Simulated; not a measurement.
## CuBiSeO: experiment and calculation

**The experiment to reproduce.**

“Influence of Bi substitution with rare-earth elements on the transport properties of BiCuSeO oxyselenides”, 2021, arxiv:2104.10509 reports, for a ceramic of CuBiSeO at 300 K: lattice constant a 3.9271 Å; lattice constant c 8.9278 Å.

The results are compared with them further down.

Computed with DFT LDA, scalar-relativistic, plane waves, PAW.

Settings: cutoff 420 eV, Γ-centred mesh 10×10×4 on the computed 8-atom cell, Gaussian smearing of 0.01 eV; no spin polarisation.

Relaxed structure, symmetry kept:

```xyz
8
Lattice="3.8580 0.0000 0.0000 0.0000 3.8580 0.0000 0.0000 0.0000 8.8160" Properties=species:S:1:pos:R:3 pbc="T T T"
Cu    0.0000    0.0000    4.4080
Cu    1.9290    1.9290    4.4080
Bi    0.0000    1.9290    7.5604
Bi    1.9290    0.0000    1.2556
Se    1.9290    0.0000    5.9258
Se    0.0000    1.9290    2.8902
O     1.9290    1.9290    0.0000
O     0.0000    0.0000    0.0000
```

- Space group: P4/nmm (No. 129)
- Volume per atom: 16.40 Å³
- Formation energy from the elements' standard states (uncorrected): -0.777 eV/atom
- Kohn–Sham band gap: 0.26 eV, indirect from (0.173, 0.174, 0.000) to Z
- Löwdin character of the top 1 eV of the valence band: Cu 3d 45 %, Se 4p 40 %
- Löwdin character of the lowest 1 eV of the conduction band: Bi 6p 55 %, Se 4p 8 %, O 2s 8 %, unprojected 8 %
- Electron masses at the edge by Cartesian direction of the standard setting (m_e; degenerate bands sorted by energy; no spin-orbit coupling): x: 0.11; y: 0.11; z: 0.28
- Hole masses at the edge by Cartesian direction of the standard setting (m_e; degenerate bands sorted by energy; no spin-orbit coupling): x: 0.34; y: 0.34; z: 0.98
- Bulk modulus: 93 GPa
- Its pressure derivative: 5.1
- Bader charges (e): Cu (2 in the cell) 0.26, Bi (2 in the cell) 1.63, Se (2 in the cell) -0.73, O (2 in the cell) -1.16

Spin-orbit coupling is left out, which matters for the bands of heavy elements.

A ferromagnetic start lost its moments in a first run, so spin was left out; other magnetic orders weren't tried.

Against the measured lattice constant a of CuBiSeO, 3.9271 Å (300 K; ceramic; the paper above), the calculated 3.858 Å is off by -1.8 %. Measured lattice constant c of CuBiSeO: 8.9278 Å (300 K; ceramic; the paper above). This calculation gives 8.816 Å (-1.3 %). The calculation is for 0 K without zero-point motion.

Cost: 8 runs of about 19 core-minutes in all, on AMD EPYC 7R32 (Zen 2) (shared hosts).